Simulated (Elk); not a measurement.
BaTiO3 (Barioperovskite):

```xyz
5
Lattice="3.9855 0.0000 0.0000 0.0000 2.8369 2.8451 0.0000 -2.8369 2.8451" Properties=species:S:1:pos:R:3 pbc="T T T"
Ba    0.0000    0.0000    0.0000
Ti    1.9928    0.0000    2.9157
O     1.9928    1.3804    4.2594
O     1.9928   -1.3804    4.2594
O     0.0000    0.0000    2.7735
```

Base run:

```yaml
Program: Elk 11.2.3 (patched build)
Functional: TB-mBJ
Potentials_or_basis: APW+lo
rgkmax: 8
k_mesh: 7 × 7 × 7
Occupations: fermi-dirac, width 0.05 eV
Spin: no spin polarisation
```

Its results: band gap on the k mesh 2.63 eV, indirect (least direct gap 2.79 eV).

Problem. The run is repeated on the same cell with these changes: functional from TB-mBJ to PBEsol. What comes out?

Solution. Band gap on the k mesh 1.93 eV, indirect (least direct gap 2.03 eV).

Caveats: spin-orbit coupling is left out, which moves the levels of the heavy elements; some core charge leaks from the spheres; this is a model potential without an energy functional, so only levels have meaning (some runs).

A k mesh can miss the band edges.

Wall-clock times with 5 atoms in the input: PBEsol band structure, 4.2 min; TB-mBJ band structure, 20 min. They ran on 8 threads of Arm Neoverse V2. Launch command: `OMP_NUM_THREADS=8 elk`. This isn't a like-for-like benchmark. The hosts were shared with other jobs, which can slow a run.
